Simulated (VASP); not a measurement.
# Be₂C: optical spectrum of independent particles, by functional

Be₂C, Fm-3m (no. 225), 3 atoms in the cell.

| Functional | ε at zero frequency, electronic | Mean energy of the absorption, weighted by Im ε (eV) | Refractive index at 633 nm | Refractive index at 1064 nm | Direct gap on the mesh (eV) | Time (s) |
|---|---|---|---|---|---|---|
| PBE | 7.26 | 8.64 | 2.78 | 2.72 | 4.13 | 3.5 |
| LDA | 7.28 | 8.62 | 2.79 | 2.73 | 4.02 | 3.0 |
| PBEsol | 7.34 | 8.60 | 2.80 | 2.74 | 4.08 | 3.1 |
| r2SCAN | 6.63 | 9.30 | 2.64 | 2.60 | 4.61 | 14 |
| TB-mBJ | 6.43 | 9.30 | 2.60 | 2.56 | 4.85 | 17 |
| SCAN | 6.64 | 9.29 | 2.65 | 2.60 | 4.62 | 16 |

Limits: The 10×10×10 mesh is coarse for a spectrum: peaks stand apart that a denser mesh merges; the pull between electron and hole is left out; rows 1, 2, 3, 4, 6: the onset follows the functional's gap, which semilocal functionals usually make too small.

## Input of the first row

INCAR:
```
SYSTEM = Be2C
  PREC = Accurate
  ENCUT = 460
  ISMEAR = 0
  SIGMA = 0.02
  EDIFF = 1E-7
  LASPH = .True.
  KPAR = 4
  LWAVE = .True.
  LCHARG = .False.
  LOPTICS = .True.
  ALGO = Normal
  NBANDS = 24
  NEDOS = 2000
  CSHIFT = 0.1
  GGA = PE
```

KPOINTS:
```
k-points
0
Gamma
  10 10 10
```

POSCAR:
```
Be2C
1.0
    0.0000000000      2.1650000000      2.1650000000
    2.1650000000      0.0000000000      2.1650000000
    2.1650000000      2.1650000000      0.0000000000
C Be
1 2
Direct
    0.0000000000      0.0000000000      0.0000000000
    0.7500000000      0.7500000000      0.7500000000
    0.2500000000      0.2500000000      0.2500000000
```

Commands:
```
cat potpaw_PBE.64/C/POTCAR potpaw_PBE.64/Be/POTCAR > POTCAR
mpirun -np 4 vasp_std > vasp.out
```

Changes of the last row against the first:
```
- GGA = PE
+ METAGGA = SCAN
+ LMIXTAU = True
```

VASP 6.6.1 took 3.5 s on 4 cores (Intel Xeon 6975P-C (Granite Rapids)), a shared host.
